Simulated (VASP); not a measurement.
TlF: single point with PBE+D3(BJ)

Crystal: TlF.

```
Tl F
1.0
    -2.11235    2.11235    2.98874
     2.11235   -2.11235    2.98874
     2.11235    2.11235   -2.98874
Tl F
1 1
Direct
  0.00000 0.00000 0.00000
  0.50000 0.50000 0.00000
```

| Property | Result |
| --- | --- |
| Program | VASP 6.6.1 |
| Task | single point |
| Functional | PBE |
| Dispersion | D3(BJ) |
| Potentials or basis | VASP PAW PBE potentials, release 64 (Tl_d, F) |
| Cutoff | 520 eV |
| k mesh | 8 × 8 × 8 |
| Occupations | gaussian, width 0.05 eV |
| Spin | no spin polarisation |

```json
{
  "Pressure": "-0.2 GPa",
  "Band gap on the k mesh": "2.62 eV, direct",
  "Dispersion energy per atom": "-0.224 eV"
}
```

Levels at points of the mesh, in eV from the valence-band top:
| k point | band 6 | band 7 | band 8 | band 9 | band 10 | band 11 | band 12 | band 13 | band 14 | band 15 |
| --- | --- | --- | --- | --- | --- | --- | --- | --- | --- | --- |
| (0.00, 0.00, 0.00) | -9.16 | -4.20 | -1.42 | -1.42 | -1.42 | 8.64 | 8.64 | 8.64 | 12.14 | 12.39 |
| (0.50, 0.00, 0.00) | -9.14 | -4.02 | -1.30 | -1.30 | 0.00 | 2.62 | 7.00 | 7.01 | 10.69 | 14.25 |
| (0.50, 0.50, 0.00) | -9.12 | -2.51 | -2.19 | -1.66 | -1.66 | 4.13 | 6.62 | 6.62 | 9.01 | 12.11 |
| (0.50, 0.50, 0.50) | -9.12 | -2.51 | -2.19 | -1.66 | -1.66 | 4.13 | 6.63 | 6.63 | 9.01 | 12.11 |

Wall time 22 s on 1 thread of Intel(R) Xeon(R) Platinum 8559C (Emerald Rapids) (shared host), peak memory 0.21 GiB.

Caveat: spin-orbit coupling is left out, which as a rule narrows the gap of such compounds by several tenths of an eV. A k mesh can miss the band edges.
